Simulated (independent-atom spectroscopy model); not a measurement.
**BPPbO₅: X-ray fluorescence**

Material: BPPbO₅, density 5.544 g/cm³ (from a DFT-relaxed cell). Calculated with the Sherman equation for a thick sample under monochromatic light: primary fluorescence only, ideal detector. Only a fixed set of main lines is modelled (Kα, Kβ; from Sc Lℓ, Lη, Lα, Lβ1-4,6,15, Lγ1-3; from Gd Mα and Mβ, which are rough), and Siegbahn partners within 80 eV are merged at their weighted mean. Lines under 1 keV or 0.3 % are left out.

Input settings:

```yaml
task: "xrf"
elements: ["B", "P", "Pb", "O"]
counts: [1, 1, 1, 5]
density: 5.544   # g/cm^3
photon_energy: 59.54   # keV
incidence_angle: 45   # deg
take_off_angle: 45   # deg
```

Conditions: 59.54 keV photons, incidence 45°, take-off 45° from the surface.

```tsv
energy (keV)	assignment	relative intensity	depth (μm)
2.347	Pb Mα1,2	1.6	1.5
2.444	Pb Mβ	0.99	1.6
9.184	Pb Lℓ	4.2	11
10.450	Pb Lα2	11.1	16
10.551	Pb Lα1	100.0	16
11.349	Pb Lη	2.0	19
12.142	Pb Lβ6	2.0	22
12.307	Pb Lβ4	17.3	23
12.614	Pb Lβ1	93.5	25
12.620	Pb Lβ2,15	32.9	25
12.794	Pb Lβ3	20.7	25
14.765	Pb Lγ1	12.6	16
15.097	Pb Lγ2	3.3	17
15.216	Pb Lγ3	3.0	13
```

The depth is the 1/e sampling depth of each line in this geometry.

No peak is listed for B, P, O: its lines are not excited, lie outside the range or fall under the cut.
